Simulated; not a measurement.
Level of theory: DFT PBE, scalar-relativistic, plane waves, PAW. Settings: cutoff 420 eV, Γ-centred meshes spaced at most about 0.3 Å⁻¹, and about 0.25 Å⁻¹ or finer for metals (2π included), Gaussian smearing. No spin polarisation.

These are static total energies at zero pressure.

Two relaxed structures of Mo3Os:

A.

```cif
data_structure
_symmetry_space_group_name_H-M 'P4/mmm'
_symmetry_Int_Tables_number 123
_cell_length_a 2.7336
_cell_length_b 2.7336
_cell_length_c 8.3945
_cell_angle_alpha 90.000
_cell_angle_beta 90.000
_cell_angle_gamma 90.000
_cell_volume 62.73
loop_
_atom_site_label
_atom_site_type_symbol
_atom_site_symmetry_multiplicity
_atom_site_Wyckoff_symbol
_atom_site_fract_x
_atom_site_fract_y
_atom_site_fract_z
_atom_site_occupancy
Mo1 Mo 1 b 0.00000 0.00000 0.50000 1
Mo2 Mo 2 h 0.50000 0.50000 0.22948 1
Os1 Os 1 a 0.00000 0.00000 0.00000 1
```

B.

```cif
data_structure
_symmetry_space_group_name_H-M 'Fm-3m'
_symmetry_Int_Tables_number 225
_cell_length_a 6.2773
_cell_length_b 6.2773
_cell_length_c 6.2773
_cell_angle_alpha 90.000
_cell_angle_beta 90.000
_cell_angle_gamma 90.000
_cell_volume 247.35
loop_
_atom_site_label
_atom_site_type_symbol
_atom_site_symmetry_multiplicity
_atom_site_Wyckoff_symbol
_atom_site_fract_x
_atom_site_fract_y
_atom_site_fract_z
_atom_site_occupancy
Mo1 Mo 8 c 0.25000 0.75000 0.75000 1
Mo2 Mo 4 b 0.50000 0.00000 0.00000 1
Os1 Os 4 a 0.00000 0.00000 0.00000 1
```

Question: Which form is favoured at zero pressure, and by what margin per atom?

Answer: B is lower, by 24 meV/atom. A has Mo and Os ordered on fcc sites, space group P4/mmm (No. 123), 15.7 Å³/atom and no gap on its mesh; B has the BiF3 (D0_3) type, space group Fm-3m (No. 225), 15.5 Å³/atom and no gap. Counting all near atoms (those within 1.25 times the shortest distance at each site; a plus sign parts nearer from farther groups), A has Mo 12, Os 12 and B has Mo 8+6, Os 8+6. Even the lower one lies +0.15 eV/atom against the reference forms of the elements (uncorrected), so neither is stable at this level. In A, Mo on a site of symmetry 4/mmm is surrounded by 4 Mo at 2.73 Å and 8 Mo at 2.98 Å; around Mo on a site of symmetry 4mm lie 4 Os at 2.73 Å, 4 Mo at 2.73 Å and 4 Mo at 2.98 Å; around Os lie 8 Mo at 2.73 Å and 4 Os at 2.73 Å. In B, around Mo on a site of symmetry -43m lie 4 Mo at 2.72 Å, 4 Os at 2.72 Å and 6 Mo at 3.14 Å; Mo on a site of symmetry m-3m is surrounded by 8 Mo at 2.72 Å and 6 Os at 3.14 Å; around Os lie 8 Mo at 2.72 Å and 6 Mo at 3.14 Å. Both come from invented guesses. The lowest form computed isn't among them: it has the A15 type, space group Pm-3n (No. 223), 15.5 Å³/atom, is reached from a cell as deposited in COD and lies 141 meV/atom below the best shown.

For metals, differences of a few meV/atom aren't resolved. Spin–orbit coupling, which can matter for Os, is left out. Cells relaxed within their symmetry can be saddle points. Some structure types and database cells were kept out of the candidates from the start, so a known form may be missing.
